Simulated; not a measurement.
# ThP under changes of volume

One of the cells (25.187 Å³/atom); the others are scaled copies at fixed shape and fractional positions:

```
Th P
1.0
     0.00000    2.93129    2.93129
     2.93129    0.00000    2.93129
     2.93129    2.93129    0.00000
Th P
1 1
Direct
  0.50000 0.50000 0.50000
  0.00000 0.00000 0.00000
```

```yaml
Program: an electronic-structure code
Functional: PBE
Potentials_or_basis: built-in PAW
Cutoff: "420 eV (not typed: the program's choice for these potentials)"
k_mesh: 8 × 8 × 8
Occupations: fermi-dirac, width 0.05 eV
Spin: no spin polarisation
```

```tsv
volume (Å³/atom)	energy over the lowest point (meV/atom)	pressure (GPa)
23.705	31.12	7.4
24.199	12.73	4.6
24.693	2.63	2.0
25.187	0.00	-0.3
25.681	?	?
26.175	14.27	-4.2
```

**Question.** What does the run at 25.681 Å³/atom give?

**Answer.** Energy over the lowest point 4.10 meV/atom; pressure -2.3 GPa.

Worked out: A Birch-Murnaghan fit of order 3 (a polynomial in V^(-2/3)) to the other rows has its minimum at 25.12 Å³/atom with B0 = V·E''(V) = 112 GPa and B' = 4.3. It gives 4.10 meV/atom at 25.681 Å³/atom, against the run's 4.10, and -dE/dV = -2.3 GPa, against -2.3.

Energies are extrapolated to zero smearing.

Run times: 6 timed runs behind this (PBE single point; inputs of 2 atoms) took 0.59 to 0.77 s of wall time each (median 0.62 s), on 2 threads of Intel Xeon Platinum 8488C (Sapphire Rapids). Launch command: `dft run input.yaml --threads 2 --pin off --max-ram 5120MiB --backend cpu --events-out ev --progress --plain --runs-dir out`. The hosts were shared, and the program was a development build.
